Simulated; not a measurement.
CsPbF₃: competing structures

Theory: DFT PBE, scalar-relativistic, plane waves, PAW. All cells share a 420 eV cutoff and Γ-centred k meshes spaced at most about 0.3 Å⁻¹ (2π included). No spin polarisation.

The zero of energy is the elements' standard structures at the same level (F₂ as a molecule); no fitted shifts are applied.

These are static total energies at zero pressure. Larger cells and other orderings weren't all tried, so the list isn't exhaustive. These runs have no spin–orbit coupling, which can matter for Pb. Kohn–Sham gaps at this level usually fall short of measured ones. The missing spin–orbit coupling can work the other way here.

Invented guesses and database cells were relaxed alike, and ends that match in structure were merged. ΔE counts from the first row. Coordination counts F atoms around Cs and Pb (those within 1.25 times the shortest such distance or 1.15 times the sum of covalent radii; a plus sign parts nearer from farther groups; the shortest distance is added where it is long for a bond). The ends were matched against large subsets of the Crystallography Open Database and the Materials Project, so a missing match doesn't prove that a structure is unreported.

```json
{"#": "1", "reached from": "a Materials Project cell", "type and space group": "R3c (No. 161)", "atoms": "10", "Å³/atom": "23.3", "coordination": "Cs 6+6, Pb 6 from 2.4 Å", "ΔE (meV/atom)": "0", "gap on mesh (eV)": "3.25", "in databases": "Materials Project, matches COD"}
{"#": "2", "reached from": "a cell as deposited in COD", "type and space group": "cubic perovskite, Pm-3m (No. 221)", "atoms": "5", "Å³/atom": "23.6", "coordination": "Cs 12, Pb 6 from 2.5 Å", "ΔE (meV/atom)": "5", "gap on mesh (eV)": "2.96", "in databases": "COD"}
{"#": "3", "reached from": "GdGa3Cu type (I4mm)", "type and space group": "I4mm (No. 107)", "atoms": "5", "Å³/atom": "31.8", "coordination": "Cs 4+4, Pb 1+4", "ΔE (meV/atom)": "45", "gap on mesh (eV)": "3.78", "in databases": "no match"}
{"#": "4", "reached from": "random cell", "type and space group": "P4/mmm (No. 123)", "atoms": "5", "Å³/atom": "22.6", "coordination": "Cs 8, Pb 2+4", "ΔE (meV/atom)": "116", "gap on mesh (eV)": "2.20", "in databases": "no match"}
```

The lowest: Space group R3c (No. 161), trigonal, a = 6.951 Å, c = 16.682 Å. Cs is surrounded by 6 F at 3.10–3.28 Å, 3 F at 3.62 Å, 3 F at 3.86 Å and 8 Pb at 4.10–4.27 Å; around Pb lie 6 F at 2.42–2.53 Å and 8 Cs at 4.10–4.27 Å; F has 2 Pb at 2.42–2.53 Å and 2 Cs at 3.10–3.28 Å. Its energy over the elements is −2.515 eV/atom. It is a structure that the Crystallography Open Database (COD) lists. Another listed form, in Pm-3m, lies only 5 meV/atom higher, within the functional's error.

```yaml
crystal:
  lattice:
    - [3.47558, 2.00663, 5.56053]
    - [-3.47558, 2.00663, 5.56053]
    - [0.00000, -4.01325, 5.56053]
  atoms:
    - { symbol: Cs, position: [0.75868, 0.75868, 0.75868] }
    - { symbol: Cs, position: [0.25868, 0.25868, 0.25868] }
    - { symbol: Pb, position: [0.00419, 0.00419, 0.00419] }
    - { symbol: Pb, position: [0.50419, 0.50419, 0.50419] }
    - { symbol: F, position: [0.70461, 0.81429, 0.23303] }
    - { symbol: F, position: [0.23303, 0.70461, 0.81429] }
    - { symbol: F, position: [0.81429, 0.23303, 0.70461] }
    - { symbol: F, position: [0.31428, 0.20461, 0.73303] }
    - { symbol: F, position: [0.20461, 0.73303, 0.31428] }
    - { symbol: F, position: [0.73303, 0.31428, 0.20461] }
```

The second: Space group Pm-3m (No. 221), cubic, a = 4.905 Å. Around Cs lie 12 F at 3.47 Å and 8 Pb at 4.25 Å; Pb has 6 F at 2.45 Å and 8 Cs at 4.25 Å; F is surrounded by 2 Pb at 2.45 Å, 4 Cs at 3.47 Å and 8 F at 3.47 Å. Counting F atoms around Cs and Pb, the first has Cs 6+6, Pb 6 from 2.4 Å and the second has Cs 12, Pb 6 from 2.5 Å. Cells relaxed within their symmetry can be saddle points. Some structure types and database cells were kept out of the candidates from the start, so a known form may be missing.
